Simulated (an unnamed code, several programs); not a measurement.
BaSrO₂ (P4/mmm) from a database of computed structures, relaxed with PBE in the unnamed code (plane waves, PAW): the symmetry is P4/mmm (No. 123, tetragonal); a = 3.822 Å, c = 5.399 Å in the conventional setting, 19.72 Å³ an atom. Ba is surrounded by 6 O at 2.70 Å; Sr is surrounded by 6 O at 2.70 Å; O is surrounded by 2 Ba at 2.70 Å and 4 Sr at 2.70 Å; O is surrounded by 2 Sr at 2.70 Å and 4 Ba at 2.70 Å. The cell was then scaled with its shape and fractional coordinates held, which makes it stiffer than a relaxed compression. Spin-unpolarised throughout; all numbers are computed.

```
V (Å³/atom)  E (meV/atom)
     18.538         18.69
     19.721          0.00
     20.313          3.90
     20.905         14.97
```

**Question.** Pass a cubic E = c₀ + c₁u + c₂u² + c₃u³, with u = V − 19.869 Å³, through these points.

**Answer.** c₀ = 0.23, c₁ = +3.317, c₂ = 11.570, c₃ = -1.0067 (meV and Å³).

**Question.** Where is the minimum, and what bulk modulus follows?

**Answer.** dE/du = 0 at u = -0.141, so V₀ = 19.73 Å³. B = V₀ d²E/dV² = 19.73 × (2c₂ + 6c₃u) = 19.73 × 23.991 = 473 meV/Å³, and 1 meV/Å³ is 0.16022 GPa: 76 GPa. A third-order Birch-Murnaghan fit to all five points gives 19.72 Å³ and 75 GPa.

**Question.** Predict the energy and the pressure at the withheld volume, 19.130 Å³.

**Answer.** With u = -0.739: E ≈ 4.50 meV and P = −dE/dV ≈ +2.47 GPa. The run gives 4.41 meV and, from its stress, +2.46 GPa.

Cost: 5 of the runs behind this (PBE single point; inputs of 4 atoms) took 1.7 to 2 s of wall time each (median 1.9 s), on 2 threads of Arm Neoverse V1. Launch command: `dft run input.yaml --threads 2 --pin off --max-ram 2764MiB --backend cpu --events-out ev --progress --plain --runs-dir out`. The hosts were shared with other jobs. The unnamed code was a development build.
